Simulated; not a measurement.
# SnTePbSe under changes of volume

One of the cells (31.666 Å³/atom); the others are scaled copies at fixed shape and fractional positions:

```xyz
4
Lattice="2.2369 1.2915 7.3073 -2.2369 1.2915 7.3073 0.0000 -2.5830 7.3073" Properties=species:S:1:pos:R:3 pbc="T T T"
Pb    0.0000    0.0000    0.1152
Te    0.0000    0.0000    5.4255
Sn    0.0000    0.0000   10.8574
Se    0.0000    0.0000   16.4848
```

The cell comes from a database or a generator and needn't be the stable form of this composition.

| Item | Value |
| --- | --- |
| Program | unnamed code |
| Functional | PBE |
| Potentials or basis | built-in PAW |
| Cutoff | 420 eV (not typed: the program's choice for these potentials) |
| k mesh | 7 × 7 × 7 |
| Occupations | fermi-dirac, width 0.05 eV |
| Spin | no spin polarisation |

| volume (Å³/atom) | energy over the lowest point (meV/atom) | pressure (GPa) | gap on the mesh (eV) | largest force (eV/Å) |
| --- | --- | --- | --- | --- |
| 29.766 | 13.43 | 2.7 | 0.14 | 0.106 |
| 30.399 | 4.98 | 1.6 | 0.19 | 0.090 |
| 31.033 | 0.64 | 0.6 | 0.25 | 0.079 |
| 31.666 | 0.00 | -0.3 | 0.30 | 0.073 |
| 32.299 | 2.67 | -1.1 | 0.35 | 0.068 |
| 32.933 | 8.33 | -1.8 | 0.40 | 0.063 |
| 33.566 | ? | ? | ? | ? |

**Question.** What does the run at 33.566 Å³/atom give?

**Answer.** Energy over the lowest point 16.65 meV/atom; pressure -2.4 GPa; gap on the mesh 0.44 eV; largest force 0.058 eV/Å.

Worked out: A Birch-Murnaghan fit of order 3 (a polynomial in V^(-2/3)) to the other rows has its minimum at 31.46 Å³/atom with B0 = V·E''(V) = 43 GPa and B' = 4.4 at fixed shape and positions, which overstates the stiffness. It gives 16.65 meV/atom at 33.566 Å³/atom, against the run's 16.65, and -dE/dV = -2.4 GPa, against -2.4. A straight line through the other rows of the gap, of slope 2.59 eV per unit of ln V (its deformation potential), extrapolates to 0.45 eV, against the run's 0.44.

Energies are extrapolated to zero smearing.

Caveats: odd divisions of the mesh miss points on the zone boundary, where band edges often lie, so the gap on the mesh can be too wide; spin-orbit coupling is left out, which as a rule narrows the gap of such compounds by several tenths of an eV.

A mesh can miss the band edges.

Timing: 7 timed runs behind this (PBE single point; inputs of 4 atoms) took 7.5 to 9.5 s of wall time each (median 8.9 s), on 2 threads of Arm Neoverse V2. Launch command: `dft run input.yaml --threads 2 --pin off --max-ram 5120MiB --backend cpu --events-out ev --progress --plain --runs-dir out`. The hosts were shared, so the times are rough. The program was a development build.
